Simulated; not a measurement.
**EuPtGe3 (EuGe3Pt-type): equation of state**

An exercise on one series of results from a longer session: the logs are not shown, and one member is left open.

Program: an electronic-structure code. Level of theory: DFT PBE, scalar-relativistic, plane waves, PAW. These are calculated values, not measurements.

1 further run of the same task is left out (it didn't finish). Runs told in other sessions of the task aren't counted.

## The structure to begin with

Symmetry: I4mm, No. 107, tetragonal system. Conventional cell: a = 4.513 Å, b = 4.513 Å, c = 10.113 Å, α = 90.00°, β = 90.00°, γ = 90.00°. Eu (site symmetry 4mm) is surrounded by 12 Ge at 3.32 to 3.46 Å and 5 Pt at 3.53 to 3.54 Å. Ge (site symmetry 4mm) has 1 Pt at 2.46 Å and 4 Ge at 2.70 Å in its first shell of neighbours. Ge (site symmetry 2mm) is surrounded by 2 Pt at 2.51 Å and 2 Ge at 2.70 Å. Around Pt (site symmetry 4mm) lie 5 Ge at 2.46 to 2.51 Å.

As a file:

```
CELL_PARAMETERS angstrom
-2.25673 2.25673 5.05649
2.25673 -2.25673 5.05649
2.25673 2.25673 -5.05649
ATOMIC_POSITIONS crystal
Eu 0.99825 0.99825 0.00000
Ge 0.40458 0.40458 0.00000
Ge 0.75751 0.25751 0.50000
Ge 0.25751 0.75751 0.50000
Pt 0.64792 0.64792 0.00000
```

This cell comes from an earlier session at PBE: 20.602 Å³/atom at -0.03 GPa, on a 10×10×10 mesh.

Volume factors to run: 0.980, 1.020, 0.960, 1.040, 1.070, 1.100.

Set-up of the first run:

input.yaml

```yaml
crystal:
  lattice:
    - [-2.2415839536, 2.2415839536, 5.0225576147]
    - [2.2415839536, -2.2415839536, 5.0225576147]
    - [2.2415839536, 2.2415839536, -5.0225576147]
  atoms:
    - { symbol: Eu, position: [-0.0017509392, -0.0017509392, 0.0], spin: 7.44 }
    - { symbol: Ge, position: [0.4045843845, 0.4045843845, 0.0] }
    - { symbol: Ge, position: [0.7575095302, 0.2575095302, 0.5] }
    - { symbol: Ge, position: [0.2575095302, 0.7575095302, 0.5] }
    - { symbol: Pt, position: [0.6479174944, 0.6479174944, 0.0] }
basis:
  ecutwfc: 420
  ecutrho_ratio: 4
kpoints:
  mp_grid: { grid: [10, 10, 10] }
hamiltonian:
  xc: pbe
scf:
  occupations: { method: gaussian, width: 0.05 }
output:
  forces: true
  stress: true
  eigenvalues: true
  populations: true
magnetization:
  spin_polarized: true
relax:
  f_tol: 0.01
  max_steps: 40
  cell: { stress_tol: 0.1, fix: [volume] }
```

On the command line:

```console
$ dft run input.yaml --threads 4 --pin off --max-ram 7168MiB --backend cpu --events-out ev --progress --plain --runs-dir out
```

Steps of the session up to this table: Scaling the volume by 0.980; Volume × 1.020; Volume × 0.960; At 1.040 of the relaxed volume; At 1.070 of the relaxed volume; Scaling the volume by 1.100.

One of the session's tables, all rows but one given; the rest of the session is left out.

It belongs to the step «Energy and pressure against volume». 

```
volume (Å³/atom)  energy (meV/atom)  pressure (GPa)  moment of atom 1 (μB)
          19.777               9.27            3.78                   6.74
          20.189               2.19            1.76                   6.75
          20.602               0.00           -0.03                   6.76
          21.014               2.16           -1.62                   6.77
          21.426               8.17           -3.03                   6.78
          22.044                  ?               ?                      ?
          22.662              45.25           -6.38                   6.80
```

**Question.** Estimate the row for volume (Å³/atom) = 22.044.

Worked estimate for «energy (meV/atom)». A straight line through the neighbours (21.426, 8.17) and (22.662, 45.25) gives 8.17 + (45.25 − 8.17) × (22.044 − 21.426) / (22.662 − 21.426) = 26.71; a parabola fitted to 3 rows on both sides gives 23.14.

The run gave: energy (meV/atom): 23.49; pressure (GPa): -4.86; moment of atom 1 (μB): 6.79. In «energy (meV/atom)» the line misses by +3.22 and the parabola by -0.35.

Caveats from the session: Warnings in the runs' records: given moment on shells, stability check not made.

Timing: 7 of the runs behind this (inputs of 5 atoms) needed 2.8 to 3.7 min of wall time each (median 3 min), on 4 threads of Arm Neoverse V1. The hosts were shared, so the times are rough. The program was a development build.
